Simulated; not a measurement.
# HgS (Fm-3m): convergence with scf exx energy threshold

Aim: find how far scf exx energy threshold must go before the results for HgS settle, at PBE0. This setting moves, with any that are tied to it; all else stays.

Everything below comes from runs of the program. Logs are shortened: lines on timing, memory, paths and dates and some standing lists are left out, and cuts for length are marked.

### 1 The crystal as given

Symmetry: Fm-3m, No. 225, cubic system. The conventional cell has a = 5.582 Å, b = 5.582 Å, c = 5.582 Å, α = 90.00°, β = 90.00°, γ = 90.00°. Hg (site symmetry m-3m) is surrounded by 6 S at 2.79 Å. S (site symmetry m-3m) has 6 Hg at 2.79 Å as nearest neighbours.

Measurements of this composition are mostly on another form, of space group No. 152.

### 2 With scf exx energy threshold 0.01

input.yaml

```yaml
crystal:
  lattice:
    - [0.0, 2.790765, 2.790765]
    - [2.790765, 0.0, 2.790765]
    - [2.790765, 2.790765, 0.0]
  atoms:
    - { symbol: Hg, position: [0.0, 0.0, 0.0] }
    - { symbol: S, position: [0.5, 0.5, 0.5] }
hamiltonian:
  xc: pbe0
  pseudopotentials: { kind: paw, level: accurate }
kpoints:
  mp_grid: { grid: [4, 4, 4] }
scf:
  occupations: { method: methfessel_paxton, width: 0.1 }
  exx: { energy_threshold: 0.01 }
output:
  forces: true
  stress: true
  eigenvalues: true
```

Potentials or basis: built-in PAW earlier set.

Launch:

```sh
> dft run input.yaml --threads 2 --pin off --max-ram 5632MiB --backend cpu --events-out ev --progress --plain --runs-dir out
```

Standard output:

```text
Warning: output.stress: scf.convergence.dr2_threshold = 1e-7 eV (the SCF's general default) is looser than the 2e-10 eV advised for a printed stress (1e-10 eV for each atom of the cell: 2). What an SCF threshold leaves in a stress goes as its square root, and in the free energy as the threshold itself, and one threshold admits the most on a small cell: of the crystals measured, under no hybrid functional and no lock of the moments, on runs that ended without the residual-converged pass, on stresses that held no estimate of that error, the worst erred by over 100 MPa in a component at 1e-7 eV an atom and by under 5 at 1e-10. Set scf.convergence.dr2_threshold to 2e-10 eV or tighter. The threshold is an SCF's pass mark: one that does not reach it within its budget of iterations ends unconverged, or closes short of it on a stop that the run arms, and scf.convergence.dr2_threshold's page says what that costs each kind of run
Warning: output.stress: scf.exx.energy_threshold = 1e-2 eV is looser than the 2e-8 eV advised for a stress under a hybrid functional (1e-8 eV for each atom of the cell: 2). Every SCF of the exchange loop can meet its threshold on dr2 while the loop round them stops early: no threshold on dr2 bounds what that leaves in the stress. Set scf.exx.energy_threshold to 2e-8 eV or tighter. The threshold is the loop's pass mark: a loop that does not reach it within its budget of cycles ends unconverged, and scf.exx.energy_threshold's page has the law
Warning: RAYON_NUM_THREADS=2 ignored (pool sized by the plan → 2); use --threads N
Engine: dft, x86_64-unknown-linux-gnu
Pseudopotentials: kind: paw, level: accurate
Pseudopotential: Hg, paw, valence charge 20, recommended cutoff 1000 eV (high), Hg.paw
Pseudopotential: S, paw, valence charge 6, recommended cutoff 580 eV (normal), S.paw#accurate
Functional definition: PBE0
  parameter a = 0.25
  parameter kappa = 0.804
  parameter beta = 0.06672455060314922
  exchange = (1 - a)*pbe_x(kappa = kappa, mu = beta*pi^2/3) + a*exact_x
  correlation = pbe_c(beta = beta)
Crystal: 2 atoms, lattice volume = 43.471 Å³
Basis set: ecut = 1000 eV, 3119 PW (Γ), exchange–correlation on 90×90×90 points (8 copies of the dense FFT grid, shifted against one another)
Bands: 17, of which v1, the nominal top of the filled ones, is band 13 counted from 1 (12 counted from 0)
Symmetry: 48 space group operations
Space group: Fm-3m (ITA 225), of the structure as read, at distance tolerance 3.5e-5 Å
k-points: 8 of 64
Non-local potential: Hg, projectors of the file, l = 0: 2, l = 1: 2, l = 2: 2, l = 3: 1
Non-local potential: S, projectors of the file, l = 0: 3, l = 1: 3, l = 2: 2, l = 3: 1, l = 4: 1
PAW form: soft (Blöchl's): semilocal exchange-correlation on the pseudo side does not see the compensation charge
PAW frozen core: Hg, regenerated for the run's functional, and the local potential with it (the file was generated under x = pbe(κ = 0.804, μ = 0.2195149727645171), c = pbe(β = 0.06672455060314922))
PAW frozen core: S, regenerated for the run's functional, and the local potential with it (the file was generated under x = pbe(κ = 0.804, μ = 0.2195149727645171), c = pbe(β = 0.06672455060314922))
PAW one-centre angular grid: Hg, 590 points (default); XC on 64 Gauss nodes
PAW one-centre angular grid: S, 194 points (default); XC on 64 Gauss nodes
Initial density: superposition of atomic densities (chi_scale 0.1, normalization cell, long waves kept (reshape's long-wave potential 0.00 eV rms))
Initial wavefunctions: pseudopotential atomic-orbital guess
Functional: x = pbe(κ = 0.804, μ = 0.2195149727645171), c = pbe(β = 0.06672455060314922), warm-up for x = 0.75 pbe(κ = 0.804, μ = 0.2195149727645171) + 0.25 exact, c = pbe(β = 0.06672455060314922)
SCF iter   1: F=—  HF=-14749.664742 eV  |F-HF|=—  |Δ(HF+E_count)|=         —  Δρ=2.23e-2  dr2=2.71e-1  ethr=1.00e-1  ⟨swp⟩=6.9  Hψ=401  notcnv=0
preconditioner: auto → none  [insulator: Δε(μ)=0.154 eV  Ē_g=11.114 eV  σ=0.100 eV  W_gap=0.56  n_scr=14 (ndim 8)  ℏωp=23.9 eV  f_vac=0.001  D(μ)=1.94/eV (n_scr^D=14)]
SCF iter   2: F=—  HF=-14749.635352 eV  |F-HF|=—  |Δ(HF+E_count)|=   2.94e-2  S|Δr|=    0.00e0  Δρ=1.37e-2  dr2=5.07e-2  ethr=1.04e-3  ⟨swp⟩=4.5  Hψ=388  notcnv=0  defer=2
[... 42 lines left out ...]
SCF iter   2: F=—  HF=-14749.894449 eV  |F-HF|=—  |Δ(HF+E_count)|=   3.04e-3  S|Δr|=    0.00e0  Δρ=3.17e-5  dr2=5.47e-5  ethr=4.91e-9  ⟨swp⟩=3.9  Hψ=364  notcnv=0
SCF iter   3: F=—  HF=-14749.894545 eV  |F-HF|=—  |Δ(HF+E_count)|=   9.52e-5  S|Δr|=    0.00e0  Δρ=6.75e-5  dr2=1.30e-6  ethr=1.45e-9  ⟨swp⟩=4.1  Hψ=399  notcnv=0
SCF iter   4: F=-14749.894544 eV  HF=-14749.894544 eV  |F-HF|=5.18e-8  |Δ(HF+E_count)|=   1.52e-7  S|Δr|=    0.00e0  Δρ=1.17e-5  dr2=9.51e-8  ethr=1.45e-9  ⟨swp⟩=3.0  Hψ=340  notcnv=0
SCF 4 converged in 4 iterations: F = -14749.894544 eV  dr2 = 9.51e-8
  Residual-converged pass: ⟨swp⟩=3.0  Hψ=315  notcnv=0  max |occ|·‖R‖ = 6.2e-6 eV (tolerance 6.7e-6 eV)  dr2=9.56e-8  dr2_onsite=4.44e-9  max |Δocc| = 2.4e-13
hybrid outer 3: dexx = +5.717e-9 eV, tail = 1.99e-7 eV, Δε = 5.47e-4 eV (about 1.09e-3 eV left of the loop's levels), ΔF = 4.60e-31 eV/Å (tail inf)
hybrid SCF converged: 3 outer / 18 inner (+8 warm-up), last move |dexx| = 5.72e-9 eV, tail = 1.99e-7 eV
Stability not checked: this state was not tested for a lower state beside it, because the functional holds exact exchange (a hybrid, or Hartree-Fock), whose exchange loop this test does not read (fock_operator; see scf.lower_state_search)
Free energy (F): -14749.894544 eV
Frozen-core exchange: fock
Harris-Foulkes:  -14749.894544 eV  (|F-HF|=5.18e-8)
Internal energy: -14749.891018 eV  (E = F + TS)
E sigma→0 (E₀):  -14749.893663 eV
Entropy (-TS):   -0.003526 eV (-1.763 meV/atom)
Fermi energy:    9.789773 eV
Step filling:    the computed levels leave a gap of 0.0000 eV = 0.0 smearing widths at the electron count; against every level under it full and every level over it empty, smearing changes F+E_penalty+E_count by -3.526 meV and its σ→0 estimate by -2.645 meV
--- Per-component energies (eV) ---
  E_band       = -505.958139
  E_kinetic    = 1075.958703
  E_local      = -4435.114721  (includes V_loc(G=0)·N_el)
  E_nonlocal   = 1127.384245
  E_hartree    = 1283.025339
  E_xc         = -304.049619
  E_vxc        = -342.447210  (∫ρ·V_xc dr)
  E_exx        = -99.443797  (= α·E_x^exact, valence–valence)
  E_paw        = -10479.772446  (= ΣΔE_a, less E_core_relax)
  E_vpaw       = -298.917815  (= ΣTr[D̂ρ^β], less what the cores' own moments, if any, meet on the grid)
  E_core_relax = -0.000033  (the energy of the cores' relaxation)
  E_aug_tail   = 0.000059  (compensation charges beyond the density's cutoff)
  E_ewald      = -2915.948986
  E_core_change = -1.929761  (= ΣΔE_core)
  E_smearing   = -0.003526  (= −TS)
  E_closure    = -0.000000  (closes the sum)
  Σ components = -14749.894544   (vs F -14749.894544, Δ=1.82e-12)
--- Forces (eV/Å), atoms counted from 1 ---
  atom   1  Hg    -0.00000000     0.00000000     0.00000000
  atom   2  S      0.00000000    -0.00000000     0.00000000
  max |Σ_I F_I| component: 2.17e-30 eV/Å
--- Stress (GPa, compression-positive) ---
       -2.487871      -0.000000      -0.000000
       -0.000000      -2.487871      -0.000000
       -0.000000      -0.000000      -2.487871
  P = ⅓ Tr σ = -2.4879 GPa (-24.879 kbar)
--- Band table (eV; the first three rows and the last of 8) ---
  k-point 0: bands = ["-109.5465", "-56.6765", "-56.6765", "-56.6765", "-5.1274", "2.0721", "2.0721", "2.0855", "2.0855", "2.0855", "8.0961", "8.0961", "8.0961", "9.3171", "20.7596", "20.7596", "20.7596"]
  k-point 1: bands = ["-109.5466", "-56.6773", "-56.6766", "-56.6766", "-4.5976", "1.7733", "1.7733", "1.9010", "2.2428", "2.2428", "5.0839", "8.7959", "8.7959", "13.0625", "17.2463", "18.4873", "18.4873"]
  k-point 2: bands = ["-109.5465", "-56.6778", "-56.6767", "-56.6767", "-3.8996", "1.3497", "1.5087", "1.5087", "2.4089", "2.4089", "3.9104", "9.7898", "9.7898", "14.0409", "16.1889", "16.6650", "16.6650"]
  k-point 7: bands = ["-109.5466", "-56.6771", "-56.6769", "-56.6769", "-3.9812", "1.7318", "2.0478", "2.0478", "2.5146", "2.9708", "5.6419", "5.8402", "5.8402", "13.0167", "17.4670", "18.5217", "18.5217"]
```

Run time: 40 s. Hardware: 2 threads of Intel Xeon Platinum 8488C (Sapphire Rapids), shared host; peak memory 2.2 GiB.

What came out:

```
Free energy            : -14749.8945 eV
Pressure               : -2.5 GPa
Band gap on the k mesh : none (metal or under the smearing width)
```

### 3 With scf exx energy threshold 0.001

input.yaml, as its differences from that of step 2:

```diff
@@ -15,3 +15,3 @@
   occupations: { method: methfessel_paxton, width: 0.1 }
-  exx: { energy_threshold: 0.01 }
+  exx: { energy_threshold: 0.001 }
 output:
```

Potentials or basis: built-in PAW earlier set.

Launch:

```sh
> dft run input.yaml --threads 2 --pin off --max-ram 5632MiB --backend cpu --events-out ev --progress --plain --runs-dir out
```

Wall time 37 s (2 threads of Intel Xeon Platinum 8488C (Sapphire Rapids), shared host); peak memory 2.2 GiB.

Results:

* Free energy: -14749.8945 eV
* Pressure: -2.5 GPa
* Band gap on the k mesh: none (metal or under the smearing width)

### 4 With scf exx energy threshold 0.0001

input.yaml, as its differences from that of step 3:

```diff
@@ -15,3 +15,3 @@
   occupations: { method: methfessel_paxton, width: 0.1 }
-  exx: { energy_threshold: 0.001 }
+  exx: { energy_threshold: 0.0001 }
 output:
```

Launch:

```sh
> dft run input.yaml --threads 2 --pin off --max-ram 5632MiB --backend cpu --events-out ev --progress --plain --runs-dir out
```

Run time: 35 s. Hardware: 2 threads of Intel Xeon Platinum 8488C (Sapphire Rapids), shared host; peak memory 2.2 GiB.

Results:

| Quantity | Value |
| --- | --- |
| Free energy | -14749.8945 eV |
| Pressure | -2.5 GPa |
| Band gap on the k mesh | none (metal or under the smearing width) |

### 5 With scf exx energy threshold 1e-05

input.yaml, as its differences from that of step 4:

```diff
@@ -15,3 +15,3 @@
   occupations: { method: methfessel_paxton, width: 0.1 }
-  exx: { energy_threshold: 0.0001 }
+  exx: { energy_threshold: 1.0e-05 }
 output:
```

Launch:

```sh
> dft run input.yaml --threads 2 --pin off --max-ram 5632MiB --backend cpu --events-out ev --progress --plain --runs-dir out
```

Wall time 42 s (2 threads of Intel Xeon Platinum 8488C (Sapphire Rapids), shared host); peak memory 2.2 GiB.

Results (log left out):

```yaml
Free_energy: -14749.8945 eV
Pressure: -2.5 GPa
Band_gap_on_the_k_mesh: none (metal or under the smearing width)
```

### 6 With scf exx energy threshold 1e-06

input.yaml, as its differences from that of step 5:

```diff
@@ -15,3 +15,3 @@
   occupations: { method: methfessel_paxton, width: 0.1 }
-  exx: { energy_threshold: 1.0e-05 }
+  exx: { energy_threshold: 1.0e-06 }
 output:
```

Potentials or basis: built-in PAW earlier set.

Launch:

```sh
> dft run input.yaml --threads 2 --pin off --max-ram 5632MiB --backend cpu --events-out ev --progress --plain --runs-dir out
```

It took 35 s on 2 threads of Intel Xeon Platinum 8488C (Sapphire Rapids), shared host; peak memory 2.2 GiB.

The run converged. Its results:

```
Free energy            : -14749.8945 eV
Pressure               : -2.5 GPa
Band gap on the k mesh : none (metal or under the smearing width)
```

### 7 With scf exx energy threshold 1e-07

input.yaml, as its differences from that of step 6:

```diff
@@ -15,3 +15,3 @@
   occupations: { method: methfessel_paxton, width: 0.1 }
-  exx: { energy_threshold: 1.0e-06 }
+  exx: { energy_threshold: 1.0e-07 }
 output:
```

Launch:

```sh
> dft run input.yaml --threads 2 --pin off --max-ram 5632MiB --backend cpu --events-out ev --progress --plain --runs-dir out
```

Wall time 39 s (2 threads of Intel Xeon Platinum 8488C (Sapphire Rapids), shared host); peak memory 2.2 GiB.

Results (log left out):

| Quantity | Value |
| --- | --- |
| Free energy | -14749.8945 eV |
| Pressure | -2.5 GPa |
| Band gap on the k mesh | none (metal or under the smearing width) |

### 8 Result

```
scf exx energy threshold  energy less the tightest run, at zero smearing (meV/atom)  SCF cycles  CPU time (s)  peak memory (GiB)
                    0.01                                                       0.00          26            76                2.2
                   0.001                                                       0.00          25            71                2.2
                  0.0001                                                       0.00          25            67                2.2
                   1e-05                                                       0.00          24            80                2.2
                   1e-06                                                       0.00          23            68                2.2
                   1e-07                                                       0.00          24            75                2.2
```

Against the tightest run, the energy stays within 1 meV/atom from 0.01 on. The tightest run that finished is the yardstick and may itself not be fully converged.

Caveats: all runs use coarse meshes; the PAW data sets come from PBE, with cores solved anew for the run's functional, which leaves a small shift of forces and pressure; the thresholds are loose for stress.
